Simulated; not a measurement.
Input and command of a calculation (plane waves; scalar-relativistic PAW potentials unless the input names others):

```yaml
crystal:
  lattice:
    - [3.05836982, 0.0076459246, 0.0]
    - [0.0076459246, 3.05836982, 0.0]
    - [0.0, 0.0, 6.1833864727]
  atoms:
    - { symbol: In, position: [0.0, 0.0, 0.0] }
    - { symbol: Sb, position: [0.0, 0.0, 0.5] }
basis:
  ecutwfc: 500
kpoints:
  mp_grid: { grid: [20, 20, 10] }
hamiltonian:
  xc: r2scan
scf:
  max_iter: 75
output:
  forces: true
  eigenvalues: true
  stress: true
```

```bash
dft run input.yaml --threads 1 --pin off --max-ram 2560MiB --backend cpu --events-out ev --progress --plain --runs-dir out
```

Problem. Will this input run?

Solution. The program refuses it, because of no occupation method (scf.occupations: {"method": "gaussian", "width": 0.15} → not typed). With the sound run's settings it is accepted.

Abridged log:
```
Error: YAML parse error: `scf.occupations.method` is required: fixed only where the cell keeps a band gap throughout the run, explicit beside scf.occupations.values (under evaluate: without them), else a smearing such as fermi_dirac (scf.occupations.width is optional; its entry in the input reference gives the default)
```